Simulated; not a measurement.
Clean, relaxed (110) surface of AlRu, space group Pm-3m (No. 221) (top face towards +c; atoms held fixed, by place in the list: 1, 2, 3, 4):

```
CELL_PARAMETERS angstrom
2.97641 0.00000 0.00000
0.00000 4.20928 0.00000
0.00000 0.00000 23.31391
ATOMIC_POSITIONS crystal
Al 0.00000 0.50000 0.36459
Ru 0.50000 0.00000 0.36459
Al 0.00000 0.00000 0.45486
Ru 0.50000 0.50000 0.45486
Al 0.00000 0.50000 0.54423
Ru 0.50000 0.00000 0.54405
Al 0.00000 0.00000 0.63435
Ru 0.50000 0.50000 0.63356
```

Method: DFT PBEsol, scalar-relativistic, plane waves, PAW. Cutoff 420 eV; k points 10×7×1 on the computed 8-atom cell (Γ-centred); Gaussian smearing, width 0.10 eV; no spin polarisation. The cell repeats along c with a dipole correction in the vacuum.

OH is adsorbed on the top face, one adsorbate per 12.5 Å², and relaxed from 3 starting sites (fractions of a and b). E_ads counts from the clean slab and the free adsorbate (spin-polarised where it has unpaired electrons); negative means bound. Heights count from the highest slab atom after relaxation. Δφ is the top face's. Δp counts per cell along +c. Bonded neighbours lie within 1.25 times the sum of covalent radii (1.35 for H) and, on that scale, within 12 % of the closest. With the adsorbate the cell is lengthened along c to keep the vacuum.

```json
{"start": "top (Al) at (0.00, 0.00)", "ends at": "(0.26, 0.85), 2 bonded neighbours (Al and Ru)", "E_ads (eV)": "-3.85", "height (Å)": "1.49", "shortest contact": "O–Al 1.87 Å", "Δφ (eV)": "-0.91", "Δp (e·Å)": "+0.065", "whole?": "yes"}
{"start": "hollow (Al-Ru-Al) at (0.50, 0.17)", "ends at": "(0.50, 0.07), 3 bonded neighbours (Al and Ru)", "E_ads (eV)": "-3.99", "height (Å)": "1.24", "shortest contact": "O–Al 1.98 Å", "Δφ (eV)": "-2.64", "Δp (e·Å)": "+0.184", "whole?": "yes"}
{"start": "bridge (Al-Ru) at (0.75, 0.25)", "ends at": "(0.73, 0.15), 2 bonded neighbours (Al and Ru)", "E_ads (eV)": "-3.85", "height (Å)": "1.49", "shortest contact": "O–Al 1.87 Å", "Δφ (eV)": "-0.90", "Δp (e·Å)": "+0.064", "whole?": "yes"}
```

Among the sites tried, the lowest end comes from the hollow (Al-Ru-Al) at (0.50, 0.17) start; other sites may lie lower.

Each end is the local minimum or symmetric point that its start leads to. The slab is only 6.3 Å thick, so the energies aren't converged with thickness.

Spin polarisation was left out, and a magnetic state may lie lower.

Wall time of the runs, where recorded: PBEsol cell relaxation (2 atoms), 27 s on one thread; PBEsol relaxation (5 runs, 2 to 10 atoms), 85 s to 4.5 min each on 1 to 2 threads. They ran on various AMD EPYC and Intel Xeon processors (where recorded). Launch command of the longest: `dft run input.yaml --threads 2 --pin off --max-ram 5120MiB --backend cpu --events-out ev --progress --plain --runs-dir out`. Each time covers all that its run computed. Some hosts were shared, so the times are rough. The program was a development build.
